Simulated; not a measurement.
**Computed properties of TiPt**

```
CELL_PARAMETERS angstrom
3.17930 0.00000 0.00000
0.00000 3.17930 0.00000
0.00000 0.00000 3.17930
ATOMIC_POSITIONS crystal
Ti 0.50000 0.50000 0.50000
Pt 0.00000 0.00000 0.00000
```

Atom numbers follow the list: Ti1, Pt2.

Conventional cell: a = 3.179 Å, b = 3.179 Å, c = 3.179 Å, α = 90.00°, β = 90.00°, γ = 90.00°. Ti (atom 1) is surrounded by 8 Pt at 2.75 Å. Pt (atom 2) has 8 Ti at 2.75 Å as nearest neighbours.

The cell is the one relaxed in the Materials Project (mp-11552), not relaxed further here; entries there can be hypothetical.

Spin–orbit coupling is left out, though it moves levels of the heavy atoms by tenths of an eV or more.

All numbers are computed: DFT, r2SCAN, all-electron LAPW, scalar-relativistic; DFT, r2SCAN, PAW with the program's default frozen-core files, scalar-relativistic.

For LAPW: a Γ-centred 11×11×11 k mesh, Fermi–Dirac smearing of 0.05 eV, basis error target 0.5 meV/atom, no spin polarisation. PAW takes a cutoff of 500 eV at this cell (files made with PBE, cores remade for this functional). The runs share mesh, smearing and spin set-up. Values come from LAPW unless marked.

```json
{"Density of states at the Fermi level (0.2 eV bin)": "2.63 states/eV per cell", "Pressure at this cell": "-3.35 GPa", "Volume per atom": "16.07 Å³"}
```

Predict this quantity. Band gap.

none: bands cross the Fermi level, a metal.

Löwdin charges (with 0.31 e of the cell spilling out of the atomic basis, so their sizes and signs hang on that basis): what does the calculation give?

Ti1 0.35, Pt2 -0.03 e.

Give the computed value. Bader charges (from the PAW run).

Ti1 +1.57, Pt2 -1.57 e.

Timing: of two timed runs behind this (inputs of 2 atoms), the shorter took 19 s of wall time and the longer 39 s, on one thread (processor not recorded). The program was a development build.
